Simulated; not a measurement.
# YAu: pressure against volume per atom

All results are calculated. Periodic Kohn-Sham DFT of a crystal at fixed atoms; pressure and stress are positive in compression; the energy is the free energy less that of spherical unpolarised free atoms; site moments are those in the method's own spheres, positive along +z.

Cell of the first row (space group Pm-3m, No. 221):
```
CELL_PARAMETERS angstrom
3.48630 0.00000 0.00000
0.00000 3.48630 0.00000
0.00000 0.00000 3.48630
ATOMIC_POSITIONS crystal
Y 0.50000 0.50000 0.50000
Au 0.00000 0.00000 0.00000
```

Settings of every row: method frozen-core PAW; functional LDA; relativity scalar; k mesh 10x10x10; filling fermi-dirac; smearing width 0.05 eV; wave cutoff 420 eV; paw set soft_2.

Atom start moment: 0 on all atoms.

Limits: PAW files made with PBE; no spin-orbit coupling on heavy atoms.

| row | volume per atom (Å³) | pressure (GPa) |
| --- | --- | --- |
| 1 | 21.188 | 2.92 |
| 2 | 21.638 | 0.56 |
| 3 | 22.089 | -1.553 |
| 4 | 22.315 | -2.525 |
| 5 | 22.54 | -3.443 |
| 6 | 22.765 | -4.312 |
| 7 | 22.991 | ? |
| 8 | 23.442 | -6.64 |
| 9 | 23.892 | -7.983 |

Question: what pressure should row 7 give?

Worked fit of pressure. Take u = (V_r/V)^(2/3) − 1 with V_r = 22.428 Å³ an atom, which is twice the finite (Eulerian) strain; such expansions in the strain, on which the Birch-Murnaghan equation of state is built, carry the rest volume and the bulk modulus. The shown rows have u = 0.03864, 0.02419, 0.01021, 0.00337, -0.00332, -0.00989, -0.02905, -0.04128. Least squares give pressure = −2.9936 + 137.011 × u + 403.3 × u² + 295 × u³ GPa; a parabola predicts inner rows, each left out in turn, worse (root mean square 0.0048 against 0.0023 GPa). The rows lie off it by 0.000, -0.001, -0.001, 0.002, 0.001, -0.003, 0.001, 0.000. The pressure vanishes at u = 0.0206, or V = 21.75 Å³ an atom, and there the bulk modulus at fixed shape and fractions is B = −V dP/dV = (2/3)(1 + u) dP/du = 105 GPa. The withheld row has u = -0.01639, so the fit gives −2.9936 + 137.011 × (-0.01639) + 403.3 × (-0.01639)² + 295 × (-0.01639)³ = -5.132 GPa.

The calculation gave -5.132 GPa. The fit meets it to the printed digit.

Cost: 9 timed runs behind this (inputs of 2 atoms) needed 3.5 to 11 s of wall time each (median 4.1 s), on one thread of Arm Neoverse V2. Launch command: `dft run input.yaml --threads 1 --pin off --max-ram 3072MiB --backend cpu --events-out ev --progress --plain --runs-dir out`. The hosts were shared, so the times are rough. The program was a development build.
